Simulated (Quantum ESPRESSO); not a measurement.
A calculation with Quantum ESPRESSO 7.5 of ThP (ASE script, structure from a CIF):

Contents of run.py:

```python
import numpy as np
from ase.calculators.espresso import Espresso, EspressoProfile
import spglib
from ase import Atoms
from ase.io import read

atoms = read('ThP.cif')
cell, pos, num = spglib.standardize_cell((atoms.cell[:], atoms.get_scaled_positions(), atoms.numbers), to_primitive=True, symprec=1e-4)
atoms = Atoms(numbers=num, cell=cell, scaled_positions=pos, pbc=True)

input_data = {
    'control': {'calculation': 'scf', 'prefix': 'pwscf', 'outdir': './tmp', 'tprnfor': True, 'tstress': True, 'disk_io': 'nowf'},
    'system': {'ecutwfc': 70.0, 'nbnd': 21, 'occupations': 'smearing', 'smearing': 'fd', 'degauss': 0.00367493},
    'electrons': {'conv_thr': 4e-10, 'electron_maxstep': 120, 'mixing_beta': 0.5},
}
pseudopotentials = {'P': 'P.upf', 'Th': 'Th.upf'}
profile = EspressoProfile(command='pw.x', pseudo_dir='pseudo')
dft = Espresso(profile=profile, input_data=input_data, pseudopotentials=pseudopotentials, kpts=(8, 8, 8), koffset=(0, 0, 0))
atoms.calc = dft

print(f'energy {atoms.get_potential_energy():.8f} eV')
print('forces (eV/A)')
print(np.round(atoms.get_forces(), 6))
print('stress (eV/A^3, Voigt)')
print(np.round(atoms.get_stress(), 8))
print(f'Fermi level {dft.get_fermi_level():.4f} eV')
```

The input ThP.cif:

```cif
data_ThP
_cell_length_a 5.82400000
_cell_length_b 5.82400000
_cell_length_c 5.82400000
_cell_angle_alpha 90.00000000
_cell_angle_beta 90.00000000
_cell_angle_gamma 90.00000000
_space_group_name_H-M_alt 'Fm-3m'
_space_group_name_Hall '-F 4 2 3'
_space_group_IT_number 225
loop_
_space_group_symop_operation_xyz
'x,y,z'
'-x,-y,-z'
'-y,x,z'
'y,-x,-z'
'-x,-y,z'
'x,y,-z'
'y,-x,z'
'-y,x,-z'
'x,-y,-z'
'-x,y,z'
'-y,-x,-z'
'y,x,z'
'-x,y,-z'
'x,-y,z'
'y,x,-z'
'-y,-x,z'
'z,x,y'
'-z,-x,-y'
'z,-y,x'
'-z,y,-x'
'z,-x,-y'
'-z,x,y'
'z,y,-x'
'-z,-y,x'
'-z,x,-y'
'z,-x,y'
'-z,-y,-x'
'z,y,x'
'-z,-x,y'
'z,x,-y'
'-z,y,x'
'z,-y,-x'
'y,z,x'
'-y,-z,-x'
'x,z,-y'
'-x,-z,y'
'-y,z,-x'
'y,-z,x'
'-x,z,y'
'x,-z,-y'
'-y,-z,x'
'y,z,-x'
'-x,-z,-y'
'x,z,y'
'y,-z,-x'
'-y,z,x'
'x,-z,y'
'-x,z,-y'
'x,y+1/2,z+1/2'
'-x,-y+1/2,-z+1/2'
'-y,x+1/2,z+1/2'
'y,-x+1/2,-z+1/2'
'-x,-y+1/2,z+1/2'
'x,y+1/2,-z+1/2'
'y,-x+1/2,z+1/2'
'-y,x+1/2,-z+1/2'
'x,-y+1/2,-z+1/2'
'-x,y+1/2,z+1/2'
'-y,-x+1/2,-z+1/2'
'y,x+1/2,z+1/2'
'-x,y+1/2,-z+1/2'
[... 41 lines left out ...]
'y+1/2,-x,z+1/2'
'-y+1/2,x,-z+1/2'
'x+1/2,-y,-z+1/2'
'-x+1/2,y,z+1/2'
'-y+1/2,-x,-z+1/2'
'y+1/2,x,z+1/2'
'-x+1/2,y,-z+1/2'
'x+1/2,-y,z+1/2'
'y+1/2,x,-z+1/2'
'-y+1/2,-x,z+1/2'
'z+1/2,x,y+1/2'
'-z+1/2,-x,-y+1/2'
'z+1/2,-y,x+1/2'
'-z+1/2,y,-x+1/2'
'z+1/2,-x,-y+1/2'
'-z+1/2,x,y+1/2'
'z+1/2,y,-x+1/2'
'-z+1/2,-y,x+1/2'
'-z+1/2,x,-y+1/2'
'z+1/2,-x,y+1/2'
'-z+1/2,-y,-x+1/2'
'z+1/2,y,x+1/2'
'-z+1/2,-x,y+1/2'
'z+1/2,x,-y+1/2'
'-z+1/2,y,x+1/2'
'z+1/2,-y,-x+1/2'
'y+1/2,z,x+1/2'
'-y+1/2,-z,-x+1/2'
'x+1/2,z,-y+1/2'
'-x+1/2,-z,y+1/2'
'-y+1/2,z,-x+1/2'
'y+1/2,-z,x+1/2'
'-x+1/2,z,y+1/2'
'x+1/2,-z,-y+1/2'
'-y+1/2,-z,x+1/2'
'y+1/2,z,-x+1/2'
'-x+1/2,-z,-y+1/2'
'x+1/2,z,y+1/2'
'y+1/2,-z,-x+1/2'
'-y+1/2,z,x+1/2'
'x+1/2,-z,y+1/2'
'-x+1/2,z,-y+1/2'
'x+1/2,y+1/2,z'
'-x+1/2,-y+1/2,-z'
'-y+1/2,x+1/2,z'
'y+1/2,-x+1/2,-z'
'-x+1/2,-y+1/2,z'
'x+1/2,y+1/2,-z'
'y+1/2,-x+1/2,z'
'-y+1/2,x+1/2,-z'
'x+1/2,-y+1/2,-z'
'-x+1/2,y+1/2,z'
'-y+1/2,-x+1/2,-z'
'y+1/2,x+1/2,z'
'-x+1/2,y+1/2,-z'
'x+1/2,-y+1/2,z'
'y+1/2,x+1/2,-z'
'-y+1/2,-x+1/2,z'
'z+1/2,x+1/2,y'
'-z+1/2,-x+1/2,-y'
'z+1/2,-y+1/2,x'
'-z+1/2,y+1/2,-x'
'z+1/2,-x+1/2,-y'
'-z+1/2,x+1/2,y'
'z+1/2,y+1/2,-x'
'-z+1/2,-y+1/2,x'
'-z+1/2,x+1/2,-y'
'z+1/2,-x+1/2,y'
'-z+1/2,-y+1/2,-x'
'z+1/2,y+1/2,x'
'-z+1/2,-x+1/2,y'
'z+1/2,x+1/2,-y'
'-z+1/2,y+1/2,x'
'z+1/2,-y+1/2,-x'
'y+1/2,z+1/2,x'
'-y+1/2,-z+1/2,-x'
'x+1/2,z+1/2,-y'
'-x+1/2,-z+1/2,y'
'-y+1/2,z+1/2,-x'
'y+1/2,-z+1/2,x'
'-x+1/2,z+1/2,y'
'x+1/2,-z+1/2,-y'
'-y+1/2,-z+1/2,x'
'y+1/2,z+1/2,-x'
'-x+1/2,-z+1/2,-y'
'x+1/2,z+1/2,y'
'y+1/2,-z+1/2,-x'
'-y+1/2,z+1/2,x'
'x+1/2,-z+1/2,y'
'-x+1/2,z+1/2,-y'
loop_
_atom_site_label
_atom_site_type_symbol
_atom_site_symmetry_multiplicity
_atom_site_Wyckoff_symbol
_atom_site_fract_x
_atom_site_fract_y
_atom_site_fract_z
_atom_site_occupancy
Th1 Th 4 b 0.5000000000 0.0000000000 0.0000000000 1
P1 P 4 a 0.0000000000 0.0000000000 0.0000000000 1
```

Potentials or basis: unnamed-code NC SR PBE actinides with PseudoDojo.

Command:

```bash
$ OMP_NUM_THREADS=2 python run.py
```

Question: Write the same calculation in another form: native input, structure typed inline.

Answer: As run:

Contents of pw.in:

```
&CONTROL
  calculation = 'scf'
  prefix = 'pwscf'
  outdir = './tmp'
  pseudo_dir = './pseudo'
  tprnfor = .true.
  tstress = .true.
  disk_io = 'low'
/
&SYSTEM
  ibrav = 0
  nat = 2
  ntyp = 2
  ecutwfc = 70
  nbnd = 21
  occupations = 'smearing'
  smearing = 'fd'
  degauss = 0.00367493
/
&ELECTRONS
  conv_thr = 4d-10
  electron_maxstep = 120
  mixing_beta = 0.5
/
ATOMIC_SPECIES
Th   232.0377 Th.upf
P     30.9738 P.upf
CELL_PARAMETERS angstrom
   0.0000000000    2.9120000000    2.9120000000
   2.9120000000    0.0000000000    2.9120000000
   2.9120000000    2.9120000000    0.0000000000
ATOMIC_POSITIONS crystal
Th     0.5000000000    0.5000000000    0.5000000000
P      0.0000000000    0.0000000000    0.0000000000
K_POINTS automatic
8 8 8 0 0 0
```

Contents of pp_density.in:

```
&INPUTPP
  prefix = 'pwscf'
  outdir = './tmp'
  filplot = 'density.dat'
  plot_num = 0
/
&PLOT
  nfile = 1
  filepp(1) = 'density.dat'
  iflag = 3
  output_format = 6
  fileout = 'density.cube'
/
```

Contents of pp_potential.in:

```
&INPUTPP
  prefix = 'pwscf'
  outdir = './tmp'
  filplot = 'potential.dat'
  plot_num = 11
/
&PLOT
  nfile = 1
  filepp(1) = 'potential.dat'
  iflag = 3
  output_format = 6
  fileout = 'potential.cube'
/
```

The input pp_elf.in:

```
&INPUTPP
  prefix = 'pwscf'
  outdir = './tmp'
  filplot = 'elf.dat'
  plot_num = 8
/
&PLOT
  nfile = 1
  filepp(1) = 'elf.dat'
  iflag = 3
  output_format = 6
  fileout = 'elf.cube'
/
```

Potentials or basis: unnamed-code NC SR PBE actinides with PseudoDojo.

The run is started by

```bash
$ OMP_NUM_THREADS=2 pw.x -in pw.in > pw.out
$ OMP_NUM_THREADS=2 pp.x -in pp_density.in > pp_density.out
$ OMP_NUM_THREADS=2 pp.x -in pp_potential.in > pp_potential.out
$ OMP_NUM_THREADS=2 pp.x -in pp_elf.in > pp_elf.out
```

Both were run:

|  | ASE script, structure from a CIF | native input, structure typed inline |
| --- | --- | --- |
| Pressure | 2.1 GPa | 2.1 GPa |
| Band gap on the k mesh | none (metal or under the smearing width) | none (metal or under the smearing width) |

Keys that steer only the numerical path or the files written may differ.

Caveat: spin-orbit coupling is left out, which moves the levels of the heavy elements.

Time and hardware: of two timed runs behind this (PBE single point; inputs of 2 atoms), the shorter took 55 s of wall time and the longer 59 s, on 2 threads of Arm Neoverse V2. The hosts were shared with other jobs.
